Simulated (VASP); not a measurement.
A run of VASP 6.6.1 is set up as follows.

INCAR

```
  PREC = Accurate
  ENCUT = 600
  EDIFF = 1E-6
  ISMEAR = 0
  SIGMA = 0.03
  LREAL = F
  LASPH = T
  NELM = 80
  ALGO = Normal
  ISIF = 3
  LWAVE = F
  LCHARG = F
  GGA = PE
  IVDW = 12
  IBRION = 2
  NSW = 90
  EDIFFG = -0.01
  LATTICE_CONSTRAINTS = .TRUE. .TRUE. .FALSE.
  KPAR = 4
```

File KPOINTS:

```
regular mesh
0
Gamma
  15 15 1
```

Contents of POSCAR:

```
C
1.0
    2.4672912600      0.0000000000      0.0000000000
   -1.2336456300      2.1367369100      0.0000000000
    0.0000000000      0.0000000000     25.8030730000
C
6
Direct
    0.0000000000      0.0000000000      0.3487956600
    0.6666666700      0.3333333400      0.3487956600
    0.0000000000      0.0000000000      0.5000000000
    0.3333333300      0.6666666600      0.5000000000
    0.0000000000      0.0000000000      0.6512043400
    0.6666666700      0.3333333400      0.6512043400
```

Potentials or basis: VASP PAW PBE potentials, release 64 (C).

Run with:

```sh
$ cat potpaw_PBE.64/C/POTCAR > POTCAR
$ mpirun -np 4 vasp_std > vasp.out
```

(1) Predict the relaxed cell.

(2) Estimate the space group after relaxing (to 0.05 Å).

(3) Estimate the dispersion energy per atom.

Answers

(1) a = 2.466 Å, b = 2.466 Å, c = 25.803 Å, α = 90.00°, β = 90.00°, γ = 120.00°.

(2) P-6m2 (No. 187).

(3) -0.131 eV.

Timing: the PBE+D3(BJ) cell relaxation behind this (6 atoms in its input) needed 6.1 min of wall time on 4 MPI ranks of Intel Xeon Platinum 8488C (Sapphire Rapids). The host was shared with other jobs.
